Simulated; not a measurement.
The system is MnSe.

```
CELL_PARAMETERS angstrom
0.00000 2.91000 2.91000
2.91000 0.00000 2.91000
2.91000 2.91000 0.00000
ATOMIC_POSITIONS crystal
Se 0.75000 0.75000 0.75000
Mn 0.00000 0.00000 0.00000
```

Base run:

* Program: an electronic-structure code
* Functional: LDA
* Potentials or basis: built-in PAW
* Cutoff: 420 eV (not typed: the program's choice for these potentials)
* k mesh: 8 × 8 × 8
* Occupations: fermi-dirac, width 0.05 eV
* Spin: collinear spin, ferromagnetic start
* Starting moments: [0.0, 4.0] μB
* Hubbard terms: Mn d U = 5 eV

Its results: band gap on the k mesh 0.77 eV, direct; pressure 2.2 GPa; net moment 5.00 μB per cell; site moments Se +0.03; Mn +4.42 μB.

Problem. After a change of settings the same cell gave: band gap on the k mesh none (metal or under the smearing width); pressure -3.2 GPa; net moment 4.79 μB per cell; site moments Se +0.09; Mn +4.11 μB. Which change was it?
A. functional from LDA to PBEsol; hubbard terms from Mn d U = 5 eV to none; hubbard projectors from ortho-atomic (the default) to none
B. hubbard terms from Mn d U = 5 eV to Mn d U = 8 eV
C. hubbard terms from Mn d U = 5 eV to none; hubbard projectors from ortho-atomic (the default) to none

Solution. C.

The U term pushes filled and empty states of the shell apart.

Caveats: a cell with one magnetic atom can't hold antiferromagnetic order, which such compounds often take; the PAW data sets come from PBE, with cores solved anew for the run's functional, which leaves a small shift of forces and pressure; the density of states is complete only up to the lowest level of the last band computed; the magnetic or orbital state may not be the lowest (some runs); semilocal functionals often make such compounds metallic where correlation or magnetic order opens a gap, which also shifts bond lengths (some runs).

Timing: 8 timed runs behind this (inputs of 2 atoms) took 8 to 12 s of wall time each (median 8.5 s), on 2 threads of Arm Neoverse V2. For example: PBEsol band structure, 12 s. Launch command: `dft run input.yaml --threads 2 --pin off --max-ram 5632MiB --backend cpu --events-out ev --progress --plain --runs-dir out`. The hosts were shared, so the times are rough. The program was a development build.
